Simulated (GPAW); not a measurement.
# HfPt (Pm-3m) in GPAW: convergence with k mesh

Aim: find how far k mesh must go before the results for HfPt settle, at PBE. This setting moves, with any that are tied to it; all else stays.

Program: GPAW 26.7.0. These are calculated values, not measurements. Logs are shortened: lines on timing, memory, paths and dates and some standing lists are left out, and cuts for length are marked. The log counts tension as positive stress, the text compression.

## Step 1: The crystal as given

The structure is cubic, space group Pm-3m (No. 221). Conventional cell: a = 3.230 Å, b = 3.230 Å, c = 3.230 Å, α = 90.00°, β = 90.00°, γ = 90.00°. Around Pt (site symmetry m-3m) lie 8 Hf at 2.80 Å. Around Hf (site symmetry m-3m) lie 8 Pt at 2.80 Å.

## Step 2: With k mesh 2 × 2 × 2

Contents of run.py:

```python
from ase.dft.bandgap import bandgap
from ase.io import read, write
from ase.units import GPa
from gpaw import GPAW, PW

atoms = read('POSCAR')

calc = GPAW(mode=PW(600),
            xc='PBE',
            kpts={'size': (2, 2, 2), 'gamma': True},
            occupations={'name': 'fermi-dirac', 'width': 0.05},
            nbands=27,
            convergence={'density': 1e-05, 'energy': 1e-05},
            maxiter=100,
            txt='gpaw.txt')
atoms.calc = calc
energy = atoms.get_potential_energy()
forces = atoms.get_forces()
stress = atoms.get_stress()
calc.write('gs.gpw')
write('result.traj', atoms)
print(f'Energy: {energy:.6f} eV')
print('Forces (eV/A):')
print(forces.round(4))
print('Stress (GPa):', (stress / GPa).round(3))
print('Fermi level:', round(calc.get_fermi_level(), 4), 'eV')
print(f'Gap: {bandgap(calc)[0]:.4f} eV, direct: {bandgap(calc, direct=True)[0]:.4f} eV')
```

Contents of POSCAR:

```
HfPt
1.0
    3.2300000000      0.0000000000      0.0000000000
    0.0000000000      3.2300000000      0.0000000000
    0.0000000000      0.0000000000      3.2300000000
Pt Hf
1 1
Direct
    0.5000000000      0.5000000000      0.5000000000
    0.0000000000      0.0000000000      0.0000000000
```

Potentials or basis: GPAW PAW data sets (gpaw-data 1.2.1), pw.

Command:

```console
$ OMP_NUM_THREADS=1 python run.py
```

gpaw.txt:

```text
__  _  _
 | _ |_)|_||  |
 |__||  | ||/\| - 26.7.0

Input parameters:
  mode=PW(ecut=600.0),
  convergence={'density': 1e-05, 'energy': 1e-05},
  kpts=MonkhorstPack(size=(2, 2, 2), gamma=True),
  maxiter=100,
  nbands=27,
  occupations=Occupations(name='fermi-dirac', width=0.05),
  xc=XC(name='PBE')

Diagonalizing LCAO Hamiltonian
Converting LCAO to pw mode
   .-------.
  /|       |
 * |       |
 | |  Pt   |
 | .-------.
 |/       /
 Hf------*

Atoms  # Å, Bohr magnetons
|   | symbol |        x |        y |        z |    initial magnetic moments |
|---|--------|----------|----------|----------|-----------------------------|
| 0 |     Pt | 1.615000 | 1.615000 | 1.615000 | ( 0.0000,  0.0000,  0.0000) |
| 1 |     Hf | 0.000000 | 0.000000 | 0.000000 | ( 0.0000,  0.0000,  0.0000) |

Unit cell  # Å
| periodic |        x |        y |        z |  lengths |    angles |
|----------|----------|----------|----------|----------|-----------|
|      yes | 3.230000 | 0.000000 | 0.000000 | 3.230000 | 90.000000 |
|      yes | 0.000000 | 3.230000 | 0.000000 | 3.230000 | 90.000000 |
|      yes | 0.000000 | 0.000000 | 3.230000 | 3.230000 | 90.000000 |

Number of symmetries: 48
Symmetry operations  # r_c * U_cc + t_c -> r_c
|    | kind |            matrix            |
|----|------|------------------------------|
|  0 |  E   |  1, 0, 0,  0, 1, 0,  0, 0, 1 |
|  1 |  σ   |  1, 0, 0,  0, 1, 0,  0, 0,-1 |
|  2 |  σ   |  1, 0, 0,  0, 0, 1,  0, 1, 0 |
|  3 |  C4  |  1, 0, 0,  0, 0, 1,  0,-1, 0 |
|  4 |  C4  |  1, 0, 0,  0, 0,-1,  0, 1, 0 |
|  5 |  σ   |  1, 0, 0,  0, 0,-1,  0,-1, 0 |
|  6 |  σ   |  1, 0, 0,  0,-1, 0,  0, 0, 1 |
|  7 |  C2  |  1, 0, 0,  0,-1, 0,  0, 0,-1 |
|  8 |  σ   |  0, 1, 0,  1, 0, 0,  0, 0, 1 |
|  9 |  C2  |  0, 1, 0,  1, 0, 0,  0, 0,-1 |
| 10 |  C3  |  0, 1, 0,  0, 0, 1,  1, 0, 0 |
| 11 |  S6  |  0, 1, 0,  0, 0, 1, -1, 0, 0 |
| 12 |  S6  |  0, 1, 0,  0, 0,-1,  1, 0, 0 |
| 13 |  C3  |  0, 1, 0,  0, 0,-1, -1, 0, 0 |
| 14 |  C4  |  0, 1, 0, -1, 0, 0,  0, 0, 1 |
| 15 |  S4  |  0, 1, 0, -1, 0, 0,  0, 0,-1 |
| 16 |  C3  |  0, 0, 1,  1, 0, 0,  0, 1, 0 |
| 17 |  S6  |  0, 0, 1,  1, 0, 0,  0,-1, 0 |
| 18 |  σ   |  0, 0, 1,  0, 1, 0,  1, 0, 0 |
| 19 |  C4  |  0, 0, 1,  0, 1, 0, -1, 0, 0 |
| 20 |  C2  |  0, 0, 1,  0,-1, 0,  1, 0, 0 |
| 21 |  S4  |  0, 0, 1,  0,-1, 0, -1, 0, 0 |
| 22 |  S6  |  0, 0, 1, -1, 0, 0,  0, 1, 0 |
| 23 |  C3  |  0, 0, 1, -1, 0, 0,  0,-1, 0 |
| 24 |  S6  |  0, 0,-1,  1, 0, 0,  0, 1, 0 |
| 25 |  C3  |  0, 0,-1,  1, 0, 0,  0,-1, 0 |
| 26 |  C4  |  0, 0,-1,  0, 1, 0,  1, 0, 0 |
| 27 |  σ   |  0, 0,-1,  0, 1, 0, -1, 0, 0 |
| 28 |  S4  |  0, 0,-1,  0,-1, 0,  1, 0, 0 |
| 29 |  C2  |  0, 0,-1,  0,-1, 0, -1, 0, 0 |
| 30 |  C3  |  0, 0,-1, -1, 0, 0,  0, 1, 0 |
| 31 |  S6  |  0, 0,-1, -1, 0, 0,  0,-1, 0 |
| 32 |  C4  |  0,-1, 0,  1, 0, 0,  0, 0, 1 |
| 33 |  S4  |  0,-1, 0,  1, 0, 0,  0, 0,-1 |
| 34 |  S6  |  0,-1, 0,  0, 0, 1,  1, 0, 0 |
| 35 |  C3  |  0,-1, 0,  0, 0, 1, -1, 0, 0 |
| 36 |  C3  |  0,-1, 0,  0, 0,-1,  1, 0, 0 |
| 37 |  S6  |  0,-1, 0,  0, 0,-1, -1, 0, 0 |
| 38 |  σ   |  0,-1, 0, -1, 0, 0,  0, 0, 1 |
| 39 |  C2  |  0,-1, 0, -1, 0, 0,  0, 0,-1 |
| 40 |  σ   | -1, 0, 0,  0, 1, 0,  0, 0, 1 |
| 41 |  C2  | -1, 0, 0,  0, 1, 0,  0, 0,-1 |
| 42 |  C2  | -1, 0, 0,  0, 0, 1,  0, 1, 0 |
| 43 |  S4  | -1, 0, 0,  0, 0, 1,  0,-1, 0 |
| 44 |  S4  | -1, 0, 0,  0, 0,-1,  0, 1, 0 |
| 45 |  C2  | -1, 0, 0,  0, 0,-1,  0,-1, 0 |
| 46 |  C2  | -1, 0, 0,  0,-1, 0,  0, 0, 1 |
| 47 |  i   | -1, 0, 0,  0,-1, 0,  0, 0,-1 |

BZ-sampling:
  Number of BZ points: 8
  Number of IBZ points: 4

  Monkhorst-Pack size: [2, 2, 2]
  Monkhorst-Pack shift: [0.25, 0.25, 0.25]

K-points  # in reciprocal-cell coordinates
|   |                                coordinates |     weight |
|---|--------------------------------------------|------------|
| 0 | (  0.00000000,   0.00000000,   0.00000000) | 0.12500000 |
| 1 | (  0.50000000,   0.00000000,   0.00000000) | 0.37500000 |
| 2 | (  0.50000000,   0.50000000,   0.00000000) | 0.37500000 |
| 3 | (  0.50000000,   0.50000000,   0.50000000) | 0.12500000 |

Plane wave coefficients: 1141
Cutoff: 600.0 eV

Spin-components: 1 (collinear spins)
Bands:           27
Projectors:      12
Spin-degeneracy: 2
Datatype:        complex128

Density:
  Valence electrons: 28.0
  Components: 1
  Grid points: [20 20 20]
  Charge: 0.0  # |e|

Potential:
  Grid points: [20 20 20]

species:
  Pt:
    name:    Platinum
    Z:       78.0
    valence: 16
    core:    62
    charge:  0.0  # [|e|]
    compensation charges:
      type: gauss
      rc: 0.41  # [Å]
      lmax: 2
    cutoffs:
      filter: 2.26  # [Å]
      core: 2.26  # [Å]
    projectors
    | kind |    occ | energy [eV] | rcut [Å] |
    |------|--------|-------------|----------|
    |   6s |  1.000 |      -5.628 |    1.307 |
    |   5p |  6.000 |     -56.051 |    1.371 |
    |   6p |  0.000 |      -0.845 |    1.371 |
    |   5d |  9.000 |      -6.153 |    1.307 |
    |    s |        |      21.583 |    1.307 |
    |    d |        |      21.058 |    1.307 |

    Using partial waves for Pt as LCAO basis

  Hf:
    name:    Hafnium
    Z:       72.0
    valence: 12
    core:    60
    charge:  0.0  # [|e|]
    compensation charges:
      type: gauss
      rc: 0.41  # [Å]
      lmax: 2
    cutoffs:
      filter: 2.36  # [Å]
      core: 4.02  # [Å]
    projectors
    | kind |    occ | energy [eV] | rcut [Å] |
    |------|--------|-------------|----------|
    |   5s |  2.000 |     -66.831 |    1.397 |
    |   6s |  2.000 |      -5.097 |    1.397 |
    |   5p |  6.000 |     -35.599 |    1.307 |
    |   6p |  0.000 |      -1.401 |    1.307 |
    |   5d |  2.000 |      -2.699 |    1.334 |
    |    d |        |      24.513 |    1.334 |

    Using partial waves for Hf as LCAO basis

Reference energy: -910261.478043  # eV

eigensolver:
  PPCG
  Converge bands: occupied
  niter=2

density mixing:
  MSR1-Mixer
  Pratt-step length: 0.05
  Maximum mixing coefficient: 0.75
  Old densities: 10
  SVD Regularization: 0.005
  Good broyden scale: 1.0
  Trust region scale: 1.0
  Backstep threshold: 4.0
  History deletion threshold: 6.0
  Fourier metric: weight=20.0, sigma=0.015

occupation numbers:
  Fermi-Dirac:
    width: 0.0500  # eV

poisson solver:
  ecut: 4800.0  # eV

xc functional:
  name: PBE with 2 nearest neighbor stencil

convergence criteria:
- Maximum integral of absolute [dens]ity change: 1e-05 electrons / valence electron
- Maximum [total energy] change in last 3 cyles: 1e-05 eV / valence electron
- Maximum integral of absolute [eigenst]ate change: 4e-08 eV^2 / valence electron
maximum number of iterations: 100

SCF iterations
|iter     | |      energy | eigst |  dens |
|---------|-|-------------|-------|-------|
|iter:   1| |  -15.079259 | +0.23 |       |
|iter:   2| |  -15.028871 | -2.63 | -1.43 |
|iter:   3| |  -14.817183 | -2.23 | -1.47 |
|iter:   4| |  -14.813308 | -2.92 | -2.04 |
|iter:   5| |  -14.814426 | -4.12 | -2.57 |
|iter:   6| |  -14.815550 | -4.01 | -2.78 |
|iter:   7| |  -14.815577 | -5.93 | -3.75 |
|iter:   8| |  -14.815583c| -6.10 | -4.07 |
|iter:   9| |  -14.815583c| -7.63c| -5.05c|

Converged in 9 steps
Energy contributions relative to reference atoms: (reference = -910261.478043)

Energy contributions:
  Kinetic:          20.093800
  Coulomb:         -17.683964
  Zero:             -1.011320
  External:          0.000000
  Xc:              -16.213992
  Entropy:          -0.000216
  Spinorbit:         0.000000
  ----------------------------
  Free energy:     -14.815691
  Extrapolated:    -14.815583

dipole moment: (-11.740338, -11.740338, -11.740338)  # |e|*Ang

Fermi level: 12.607
Eigenvalues  # (at kpt = [0.000, 0.000, 0.000])
| band index |      eig [eV] | occ [0-2] |
|------------|---------------|-----------|
|          0 |       -49.412 |     2.000 |
|        ... |               |           |
|          5 |       -18.137 |     2.000 |
|          6 |       -18.137 |     2.000 |
|          7 |         3.284 |     2.000 |
|          8 |         6.852 |     2.000 |
|          9 |         6.852 |     2.000 |
|         10 |         9.882 |     2.000 |
|         11 |         9.882 |     2.000 |
|         12 |         9.882 |     2.000 |
|         13 |        14.223 |     0.000 |
|         14 |        14.223 |     0.000 |
|         15 |        17.992 |     0.000 |
|         16 |        17.992 |     0.000 |
|         17 |        17.992 |     0.000 |
|         18 |        20.246 |     0.000 |
|         19 |        20.246 |     0.000 |
|         20 |        20.246 |     0.000 |
|        ... |               |           |
|         26 |        32.842 |     0.000 |

No gap
No difference between direct/indirect transitions

Forces  # eV/Ang
|        x |        y |       z |
|----------|----------|---------|
| -0.00000 | -0.00000 | 0.00000 |  # Pt   0
|  0.00000 |  0.00000 | 0.00000 |  # Hf   1

Stress tensor  # eV/Ang^3
|         x |         y |         z |
|-----------|-----------|-----------|
| -0.134220 |  0.000000 |  0.000000 |
|  0.000000 | -0.134220 |  0.000000 |
|  0.000000 |  0.000000 | -0.134220 |

# Writing to gs.gpw (mode='')
```

Wall time 5.8 s (1 thread of Intel Xeon Platinum 8488C (Sapphire Rapids), shared host); peak memory 0.15 GiB.

What came out:

```
Free energy            : -14.8157 eV
Pressure               : 21.5 GPa
Band gap on the k mesh : none (metal or under the smearing width)
```

## Step 3: With k mesh 3 × 3 × 3

Changes to run.py since step 2:

```diff
@@ -9,3 +9,3 @@
             xc='PBE',
-            kpts={'size': (2, 2, 2), 'gamma': True},
+            kpts={'size': (3, 3, 3), 'gamma': True},
             occupations={'name': 'fermi-dirac', 'width': 0.05},
```

POSCAR is that of step 2.

Potentials or basis: GPAW PAW data sets (gpaw-data 1.2.1), pw.

Command:

```console
$ OMP_NUM_THREADS=1 python run.py
```

Run time: 6.2 s. Hardware: 1 thread of Intel Xeon Platinum 8488C (Sapphire Rapids), shared host; peak memory 0.15 GiB.

What came out:

* Free energy: -15.2958 eV
* Pressure: 18.2 GPa
* Band gap on the k mesh: none (metal or under the smearing width)

## Step 4: With k mesh 4 × 4 × 4

Changes to run.py since step 3:

```diff
@@ -9,3 +9,3 @@
             xc='PBE',
-            kpts={'size': (3, 3, 3), 'gamma': True},
+            kpts={'size': (4, 4, 4), 'gamma': True},
             occupations={'name': 'fermi-dirac', 'width': 0.05},
```

POSCAR is that of step 3.

Command:

```console
$ OMP_NUM_THREADS=1 python run.py
```

It took 8.1 s on 1 thread of Intel Xeon Platinum 8488C (Sapphire Rapids), shared host; peak memory 0.15 GiB.

Results:

| Property | Result |
| --- | --- |
| Free energy | -15.7438 eV |
| Pressure | 20.8 GPa |
| Band gap on the k mesh | none (metal or under the smearing width) |

## Step 5: With k mesh 5 × 5 × 5

Changes to run.py since step 4:

```diff
@@ -9,3 +9,3 @@
             xc='PBE',
-            kpts={'size': (4, 4, 4), 'gamma': True},
+            kpts={'size': (5, 5, 5), 'gamma': True},
             occupations={'name': 'fermi-dirac', 'width': 0.05},
```

POSCAR is that of step 4.

Command:

```console
$ OMP_NUM_THREADS=1 python run.py
```

Wall time 8 s (1 thread of Intel Xeon Platinum 8488C (Sapphire Rapids), shared host); peak memory 0.15 GiB.

Results (log left out):

| Property | Result |
| --- | --- |
| Free energy | -15.5501 eV |
| Pressure | 23.2 GPa |
| Band gap on the k mesh | none (metal or under the smearing width) |

## Step 6: With k mesh 6 × 6 × 6

Changes to run.py since step 5:

```diff
@@ -9,3 +9,3 @@
             xc='PBE',
-            kpts={'size': (5, 5, 5), 'gamma': True},
+            kpts={'size': (6, 6, 6), 'gamma': True},
             occupations={'name': 'fermi-dirac', 'width': 0.05},
```

POSCAR is that of step 5.

Potentials or basis: GPAW PAW data sets (gpaw-data 1.2.1), pw.

Command:

```console
$ OMP_NUM_THREADS=1 python run.py
```

Run time: 12 s. Hardware: 1 thread of Intel Xeon Platinum 8488C (Sapphire Rapids), shared host; peak memory 0.16 GiB.

Results (log left out):

* Free energy: -15.5995 eV
* Pressure: 20.2 GPa
* Band gap on the k mesh: none (metal or under the smearing width)

## Step 7: With k mesh 8 × 8 × 8

Changes to run.py since step 6:

```diff
@@ -9,3 +9,3 @@
             xc='PBE',
-            kpts={'size': (6, 6, 6), 'gamma': True},
+            kpts={'size': (8, 8, 8), 'gamma': True},
             occupations={'name': 'fermi-dirac', 'width': 0.05},
```

POSCAR is that of step 6.

Command:

```console
$ OMP_NUM_THREADS=1 python run.py
```

It took 18 s on 1 thread of Intel Xeon Platinum 8488C (Sapphire Rapids), shared host; peak memory 0.17 GiB.

The run converged. Its results:

| Property | Result |
| --- | --- |
| Free energy | -15.6404 eV |
| Pressure | 21.3 GPa |
| Band gap on the k mesh | none (metal or under the smearing width) |

## Step 8: With k mesh 9 × 9 × 9

Changes to run.py since step 7:

```diff
@@ -9,3 +9,3 @@
             xc='PBE',
-            kpts={'size': (8, 8, 8), 'gamma': True},
+            kpts={'size': (9, 9, 9), 'gamma': True},
             occupations={'name': 'fermi-dirac', 'width': 0.05},
```

POSCAR is that of step 7.

Command:

```console
$ OMP_NUM_THREADS=1 python run.py
```

It took 22 s on 1 thread of Intel Xeon Platinum 8488C (Sapphire Rapids), shared host; peak memory 0.17 GiB.

The run converged. Its results:

```yaml
Free_energy: -15.6250 eV
Pressure: 21.1 GPa
Band_gap_on_the_k_mesh: none (metal or under the smearing width)
```

## Step 9: With k mesh 11 × 11 × 11

Changes to run.py since step 8:

```diff
@@ -9,3 +9,3 @@
             xc='PBE',
-            kpts={'size': (9, 9, 9), 'gamma': True},
+            kpts={'size': (11, 11, 11), 'gamma': True},
             occupations={'name': 'fermi-dirac', 'width': 0.05},
```

POSCAR is that of step 8.

Potentials or basis: GPAW PAW data sets (gpaw-data 1.2.1), pw.

Command:

```console
$ OMP_NUM_THREADS=1 python run.py
```

Run time: 33 s. Hardware: 1 thread of Intel Xeon Platinum 8488C (Sapphire Rapids), shared host; peak memory 0.18 GiB.

The run converged. Its results:

```yaml
Free_energy: -15.6333 eV
Pressure: 21.1 GPa
Band_gap_on_the_k_mesh: none (metal or under the smearing width)
```

## Step 10: Summary

| k mesh | energy less the tightest run, at zero smearing (meV/atom) | pressure (GPa) | SCF cycles | CPU time (s) | peak memory (GiB) |
| --- | --- | --- | --- | --- | --- |
| 2 × 2 × 2 | 404.95 | 21.50 | 9 | 5.8 | 0.15 |
| 3 × 3 × 3 | 180.32 | 18.15 | 11 | 6.1 | 0.15 |
| 4 × 4 × 4 | -53.05 | 20.75 | 11 | 7.9 | 0.15 |
| 5 × 5 × 5 | 43.47 | 23.18 | 11 | 7.9 | 0.15 |
| 6 × 6 × 6 | 19.04 | 20.23 | 11 | 12 | 0.16 |
| 8 × 8 × 8 | -3.51 | 21.27 | 11 | 18 | 0.17 |
| 9 × 9 × 9 | 4.88 | 21.13 | 11 | 22 | 0.17 |
| 11 × 11 × 11 | 0.00 | 21.09 | 11 | 32 | 0.18 |

Against the tightest run, the pressure stays within 0.1 GPa from 9 × 9 × 9 on. Not settled before the last step: the energy (to 1 meV/atom). Meshes of other sizes hit other points, so gaps and Fermi surfaces needn't settle smoothly. The tightest run that finished is the yardstick and may itself not be fully converged.

Caveats: so large a pressure means that the cell lies far from this level's equilibrium, or that cutoff or potentials fall short.
